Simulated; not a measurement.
**How far is PAW off for CdTe?**

```
Cd Te
1.0
     4.62467    0.00000    0.00000
    -2.31233    4.00508    0.00000
     0.00000    0.00000   10.60498
Cd Te
3 3
Direct
  0.00000 0.49363 0.66667
  0.50637 0.50637 0.00000
  0.49363 0.00000 0.33333
  0.00000 0.49712 0.16667
  0.50288 0.50288 0.50000
  0.49712 0.00000 0.83333
```

Atoms are numbered in the order listed.

The cell is the one relaxed in the Materials Project (mp-1492), not relaxed further here; entries there can be hypothetical. The listed cell was then made from it by scaling, straining or moving an atom.

Spin–orbit coupling is left out, though it moves levels of the heavy atoms by tenths of an eV or more.

All numbers are computed: DFT, PBEsol, PAW with the program's default frozen-core files, scalar-relativistic; DFT, PBEsol, all-electron PAW with datasets made for the crystal, scalar-relativistic; DFT, PBEsol, all-electron LAPW, scalar-relativistic.

For PAW: a Γ-centred 9×9×4 k mesh, Fermi–Dirac smearing of 0.03 eV, cutoff 420 eV, no spin polarisation; the PAW files were made with PBE, and the program remakes their frozen cores for this functional. The crystal-made all-electron datasets (AE datasets) take a cutoff of 240 eV at this cell. LAPW targets a basis error of 0.5 meV/atom. The runs share mesh, smearing and spin set-up. Plane-wave (PAW) pressures include the program's estimate of the Pulay term.

Stress and pressure are positive in compression.

Spin–orbit coupling is left out, which moves gradients at and beside heavy atoms by some per cent and at worst by a factor of two.

In a metal, gradients converge slowly with the k mesh: the values move by tens of per cent from one mesh to another, at times in sign, so only the comparison on one mesh counts.

```
                             quantity     PAW  AE datasets   LAPW
                       pressure (GPa)   -3.03        -3.02  -3.02
                      stress xx (GPa)   -2.82        -2.81  -2.81
                      stress zz (GPa)   -3.47        -3.46  -3.46
               force on Te4, y (eV/Å)   0.011        0.011  0.011
field gradient Vzz at Cd1 (10²¹ V/m²)    6.80         6.90      –
field gradient Vzz at Te4 (10²¹ V/m²)  -14.19       -14.04      –
```

PAW's pressure differs from the LAPW value by about 0.01 GPa or less.

Timing: 3 timed runs behind this (inputs of 6 atoms) took 20 s to 2.8 min of wall time each, on 2 threads of Arm Neoverse V2. Launch command: `dft run input.yaml --threads 2 --pin off --max-ram 8192MiB --backend cpu --events-out ev --progress --plain --runs-dir out`. The hosts were shared, and the program was a development build.
